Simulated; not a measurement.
Free-standing chains of the atoms of MnSe, named by their start (strip: triangular double chain, ladder: square double chain); atoms and period are relaxed, and energies count from relaxed bulk MnSe (Fm-3m, 19.48 Å³/atom, gap on the mesh 0.00 eV).

All numbers below come from an electronic-structure code, DFT PBE, scalar-relativistic, plane waves, PAW.

Cutoff 420 eV, Gaussian smearing of 0.05 eV, energies at zero smearing, symmetry of each start kept, collinear spin where a moment is listed.

```
          start atoms k mesh excess energy (eV per host atom) period (Å) gap on the mesh (eV) highest filled level or Fermi level under vacuum (eV) size of the moment (μB per cell)
   linear chain      2  1×1×13                             0.846       4.635                  0.73                                                   4.90                              5.00
dimerised chain      2  1×1×13                             0.846       4.634                  0.73                                                   4.90                              5.00
   zigzag chain      2  1×1×15                             0.787       4.406                  0.97                                                   4.88                              5.00
   ladder chain      4  1×1×13                             0.333       4.419                     0                                                      -                              8.15
    strip chain      2  1×1×25                             1.119       2.822                     0                                                   4.52                              4.68
```

The program reads another magnetic order as possibly lower. An odd mesh misses points on the zone edge, so a gap read on it can be too wide. Moments started parallel, and an antiferromagnetic order may lie lower.

Each run keeps its start's symmetry and one magnetic start, so lower states can exist. Rows stand on unlike meshes and boxes, so starts that end alike can differ by a few hundredths of an eV per atom.

Time and hardware: 6 timed runs behind this (PBE cell relaxation; inputs of 2 to 4 atoms) needed 27 s to 2.4 min of wall time each (median 55 s), on 1 to 2 threads of Arm Neoverse V1. Launch command of the longest: `dft run input.yaml --threads 2 --pin off --max-ram 5120MiB --backend cpu --events-out ev --progress --plain --runs-dir out`. The machines were shared, and the program was a development build.
